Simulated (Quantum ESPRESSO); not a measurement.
A run of Quantum ESPRESSO 7.5 is set up as follows.

File pw.in:

```
&CONTROL
  calculation = 'scf'
  prefix = 'pwscf'
  outdir = './tmp'
  pseudo_dir = './pseudo'
  tprnfor = .true.
  tstress = .true.
  disk_io = 'low'
/
&SYSTEM
  ibrav = 0
  celldm(1) = 8
  nat = 4
  ntyp = 2
  ecutwfc = 45
  ecutrho = 360
  nbnd = 26
  occupations = 'smearing'
  smearing = 'fd'
  degauss = 0.00367493
/
&ELECTRONS
  conv_thr = 8d-10
  electron_maxstep = 120
  mixing_beta = 0.5
/
ATOMIC_SPECIES
Te   127.6000 te_pbesol_v1.uspp.F.UPF
Cd   112.4140 cd_pbesol_v1.uspp.F.UPF
CELL_PARAMETERS alat
  1.0944507479578   0.0000000000000   0.0000000000000
 -0.5472253739789   0.9478221509088   0.0000000000000
  0.0000000000000   0.0000000000000   1.7958143376552
ATOMIC_POSITIONS crystal
Te     0.6666666667    0.3333333333    0.8746354400
Te     0.3333333333    0.6666666667    0.3746354400
Cd     0.6666666667    0.3333333333    0.5003645600
Cd     0.3333333333    0.6666666667    0.0003645600
K_POINTS automatic
7 7 4 0 0 0
```

Contents of bands.in:

```
&CONTROL
  calculation = 'bands'
  prefix = 'pwscf'
  outdir = './tmp'
  pseudo_dir = './pseudo'
  disk_io = 'low'
  verbosity = 'high'
/
&SYSTEM
  ibrav = 0
  celldm(1) = 8
  nat = 4
  ntyp = 2
  ecutwfc = 45
  ecutrho = 360
  nbnd = 26
  occupations = 'smearing'
  smearing = 'fd'
  degauss = 0.00367493
/
&ELECTRONS
  conv_thr = 1d-08
  electron_maxstep = 120
  mixing_beta = 0.5
  diago_full_acc = .true.
  startingwfc = 'random'
/
ATOMIC_SPECIES
Te   127.6000 te_pbesol_v1.uspp.F.UPF
Cd   112.4140 cd_pbesol_v1.uspp.F.UPF
CELL_PARAMETERS alat
  1.0944507479578   0.0000000000000   0.0000000000000
 -0.5472253739789   0.9478221509088   0.0000000000000
  0.0000000000000   0.0000000000000   1.7958143376552
ATOMIC_POSITIONS crystal
Te     0.6666666667    0.3333333333    0.8746354400
Te     0.3333333333    0.6666666667    0.3746354400
Cd     0.6666666667    0.3333333333    0.5003645600
Cd     0.3333333333    0.6666666667    0.0003645600
K_POINTS crystal
60
 0.0000000000  0.0000000000  0.0000000000 1
 0.0625000000  0.0000000000  0.0000000000 1
 0.1250000000  0.0000000000  0.0000000000 1
 0.1875000000  0.0000000000  0.0000000000 1
 0.2500000000  0.0000000000  0.0000000000 1
 0.3125000000  0.0000000000  0.0000000000 1
 0.3750000000  0.0000000000  0.0000000000 1
 0.4375000000  0.0000000000  0.0000000000 1
 0.5000000000  0.0000000000  0.0000000000 1
 0.4583333333  0.0833333333  0.0000000000 1
 0.4166666667  0.1666666667  0.0000000000 1
 0.3750000000  0.2500000000  0.0000000000 1
 0.3333333333  0.3333333333  0.0000000000 1
 0.2962962963  0.2962962963  0.0000000000 1
 0.2592592593  0.2592592593  0.0000000000 1
 0.2222222222  0.2222222222  0.0000000000 1
 0.1851851852  0.1851851852  0.0000000000 1
 0.1481481481  0.1481481481  0.0000000000 1
 0.1111111111  0.1111111111  0.0000000000 1
 0.0740740741  0.0740740741  0.0000000000 1
 0.0370370370  0.0370370370  0.0000000000 1
 0.0000000000  0.0000000000  0.0000000000 1
 0.0000000000  0.0000000000  0.1250000000 1
 0.0000000000  0.0000000000  0.2500000000 1
 0.0000000000  0.0000000000  0.3750000000 1
 0.0000000000  0.0000000000  0.5000000000 1
 0.0625000000  0.0000000000  0.5000000000 1
 0.1250000000  0.0000000000  0.5000000000 1
 0.1875000000  0.0000000000  0.5000000000 1
 0.2500000000  0.0000000000  0.5000000000 1
 0.3125000000  0.0000000000  0.5000000000 1
 0.3750000000  0.0000000000  0.5000000000 1
 0.4375000000  0.0000000000  0.5000000000 1
 0.5000000000  0.0000000000  0.5000000000 1
 0.4666666667  0.0666666667  0.5000000000 1
 0.4333333333  0.1333333333  0.5000000000 1
 0.4000000000  0.2000000000  0.5000000000 1
 0.3666666667  0.2666666667  0.5000000000 1
 0.3333333333  0.3333333333  0.5000000000 1
 0.3000000000  0.3000000000  0.5000000000 1
 0.2666666667  0.2666666667  0.5000000000 1
 0.2333333333  0.2333333333  0.5000000000 1
 0.2000000000  0.2000000000  0.5000000000 1
 0.1666666667  0.1666666667  0.5000000000 1
 0.1333333333  0.1333333333  0.5000000000 1
 0.1000000000  0.1000000000  0.5000000000 1
 0.0666666667  0.0666666667  0.5000000000 1
 0.0333333333  0.0333333333  0.5000000000 1
 0.0000000000  0.0000000000  0.5000000000 1
 0.5000000000  0.0000000000  0.5000000000 1
 0.5000000000  0.0000000000  0.3750000000 1
 0.5000000000  0.0000000000  0.2500000000 1
 0.5000000000  0.0000000000  0.1250000000 1
 0.5000000000  0.0000000000  0.0000000000 1
 0.3333333333  0.3333333333  0.0000000000 1
 0.3333333333  0.3333333333  0.1000000000 1
 0.3333333333  0.3333333333  0.2000000000 1
 0.3333333333  0.3333333333  0.3000000000 1
 0.3333333333  0.3333333333  0.4000000000 1
 0.3333333333  0.3333333333  0.5000000000 1
```

Potentials or basis: GBRV 1.5 PBEsol.

The run is started by

```bash
$ OMP_NUM_THREADS=1 mpirun -n 2 pw.x -nk 2 -in pw.in > pw.out
$ OMP_NUM_THREADS=1 mpirun -n 2 pw.x -nk 2 -in bands.in > bands.out
```

(1) What does it give for the pressure?

(2) What does it give for the band gap on the k mesh?

(3) Predict the band gap along the path.

Answers

(1) -1.1 GPa.

(2) 0.58 eV, direct.

(3) 0.58 eV, direct.

Caveat: some levels on the path didn't converge; spin-orbit coupling is left out, which moves the levels of the heavy elements.

Time and hardware: the PBEsol band structure behind this (4 atoms in its input) needed 95 s (wall time) on 2 MPI ranks of Intel Xeon 6975P-C (Granite Rapids). The host was shared with other jobs.
